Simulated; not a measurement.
ClF (P2_1/c) from a database of computed structures, relaxed with r2SCAN+rVV10. The symmetry is P2_1/c (No. 14, monoclinic); a = 6.145 Å, b = 3.767 Å, c = 6.324 Å, β = 104.6° in the conventional setting, 17.70 Å³ an atom. Around Cl lie 1 F at 1.66 Å; around F lie 1 Cl at 1.66 Å.

```cif
data_structure
_symmetry_space_group_name_H-M 'P2_1/c'
_symmetry_Int_Tables_number 14
_cell_length_a 6.1447
_cell_length_b 3.7665
_cell_length_c 6.3238
_cell_angle_alpha 90.000
_cell_angle_beta 104.616
_cell_angle_gamma 90.000
_cell_volume 141.62
loop_
_atom_site_label
_atom_site_type_symbol
_atom_site_symmetry_multiplicity
_atom_site_Wyckoff_symbol
_atom_site_fract_x
_atom_site_fract_y
_atom_site_fract_z
_atom_site_occupancy
Cl1 Cl 4 e 0.16382 0.50707 0.29236 1
F1 F 4 e 0.38242 0.78272 0.35040 1
```

4 runs of a PAW code on this cell differ in the functional (and in the settings that go with it). Levels are in eV from each run's valence top; v1 is the last filled band, c1 the first empty one.

Run A, mean stress +0.9 GPa (compression positive):

| point | v4 | v3 | v2 | v1 | c1 | c2 |
| --- | --- | --- | --- | --- | --- | --- |
| Γ | -0.76 | -0.43 | -0.28 | 0.00 | 3.12 | 3.28 |
| Z | -0.67 | -0.67 | -0.43 | -0.43 | 3.53 | 3.53 |
| D | -0.51 | -0.51 | -0.50 | -0.50 | 3.64 | 3.64 |
| B | -0.76 | -0.76 | -0.16 | -0.16 | 3.18 | 3.18 |
| A | -0.93 | -0.93 | -0.18 | -0.18 | 2.83 | 2.83 |
| E | -0.48 | -0.48 | -0.47 | -0.47 | 3.79 | 3.79 |

Run B, mean stress +3.3 GPa (compression positive):

| point | v4 | v3 | v2 | v1 | c1 | c2 |
| --- | --- | --- | --- | --- | --- | --- |
| Γ | -0.77 | -0.40 | -0.26 | -0.01 | 2.68 | 2.83 |
| Z | -0.67 | -0.67 | -0.42 | -0.42 | 3.09 | 3.09 |
| D | -0.52 | -0.52 | -0.50 | -0.50 | 3.18 | 3.18 |
| B | -0.76 | -0.76 | -0.15 | -0.15 | 2.74 | 2.74 |
| A | -0.95 | -0.95 | -0.17 | -0.17 | 2.40 | 2.40 |
| E | -0.49 | -0.49 | -0.46 | -0.46 | 3.33 | 3.33 |

Run C, mean stress +0.7 GPa (compression positive):

| point | v4 | v3 | v2 | v1 | c1 | c2 |
| --- | --- | --- | --- | --- | --- | --- |
| Γ | -0.71 | -0.48 | -0.31 | 0.00 | 5.38 | 5.53 |
| Z | -0.64 | -0.64 | -0.46 | -0.46 | 5.77 | 5.77 |
| D | -0.47 | -0.47 | -0.45 | -0.45 | 5.90 | 5.90 |
| B | -0.70 | -0.70 | -0.17 | -0.17 | 5.43 | 5.43 |
| A | -0.85 | -0.85 | -0.21 | -0.21 | 5.04 | 5.04 |
| E | -0.45 | -0.45 | -0.45 | -0.45 | 6.07 | 6.07 |

Run D, mean stress +0.7 GPa (compression positive):

| point | v4 | v3 | v2 | v1 | c1 | c2 |
| --- | --- | --- | --- | --- | --- | --- |
| Γ | -0.71 | -0.48 | -0.31 | 0.00 | 4.60 | 4.75 |
| Z | -0.64 | -0.64 | -0.46 | -0.46 | 4.99 | 4.99 |
| D | -0.47 | -0.47 | -0.46 | -0.46 | 5.11 | 5.11 |
| B | -0.70 | -0.70 | -0.17 | -0.17 | 4.64 | 4.64 |
| A | -0.86 | -0.86 | -0.20 | -0.20 | 4.26 | 4.26 |
| E | -0.45 | -0.45 | -0.45 | -0.45 | 5.28 | 5.28 |

**Question.** Match the runs to PBE, r2SCAN, HSE06, PBE0.

**Answer.** A is r2SCAN, B is PBE, C is PBE0, D is HSE06. In order of the gap: PBE 1.99, r2SCAN 2.41, HSE06 3.80, PBE0 4.58 eV.

The values are computed, spin-unpolarised, and not measurements.

The stress of a hybrid is loosely converged in these runs.

The meshes of the hybrids are coarse, so their gaps aren't converged to the digits shown.

Timing: 6 timed runs behind this (inputs of 8 atoms) took 14 s to 4.8 min of wall time each (median 2.5 min), on 4 threads of Intel Xeon at 2.5 GHz (Skylake/Cascade Lake). Of these: PBE band structure, 14 s; r2SCAN single point, 19 s; r2SCAN+rVV10 relaxation, 3.5 min; HSE06 single point, 4.8 min; PBE0 single point, 4.8 min. Launch command: `dft run input.yaml --threads 4 --pin off --max-ram 5529MiB --backend cpu --events-out ev --progress --plain --runs-dir out`. The times give a sense of scale, and aren't a controlled comparison. The hosts were shared, and the program was a development build.
